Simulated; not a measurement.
# SrBiIO2: reading a single point

```
CELL_PARAMETERS angstrom
5.83410 0.00000 0.00000
2.91705 -6.72318 0.00000
0.00000 0.00000 -5.69898
ATOMIC_POSITIONS crystal
I 0.74450 0.51100 0.75000
I 0.25550 0.48900 0.25000
O 0.24700 0.00000 0.00000
O 0.75300 0.00000 0.50000
O 0.75300 0.00000 0.00000
O 0.24700 0.00000 0.50000
Sr 0.40500 0.19000 0.75000
Sr 0.59500 0.81000 0.25000
Bi 0.07390 0.85220 0.75000
Bi 0.92610 0.14780 0.25000
```

Method: PBE, no spin polarisation; PAW, plane waves to 420 eV, 5×5×5 Γ-centred mesh, fermi-dirac occupations (width 0.1186 eV), atoms fixed.

(1) What is the character of the valence top and the conduction bottom?

(2) Which element gives electrons and which takes them?

(3) What is the band gap?

(4) Which atom feels the largest force, and which way?

Origin: a database entry at a rescaled volume. Caveats: no spin-orbit coupling, which can shift this gap by tenths of an eV.

## Answers

(1) Within 0.7 eV of the edges, the states project mainly on O p (45 %) and I p (44 %) below the gap and on Bi p (49 %) and O p (15 %) above it.

(2) Bader charges in e: Sr +1.55, Bi +1.68, I -0.73, O -1.25. In the mean Bi gives up most and O takes most.

(3) The gap is 2.85 eV, indirect (the least direct gap found is 3.19 eV).

(4) The largest is on O3 (and as large on other atoms): 1.03 eV/Å, components (-1.03, 0.00, 0.00). It makes 50° with the line to a nearest neighbour, Bi10 at 2.26 Å.

Run time: the run behind this (10 atoms in its input) took 2.1 min (wall time) on one thread (processor not recorded). The program was a development build.
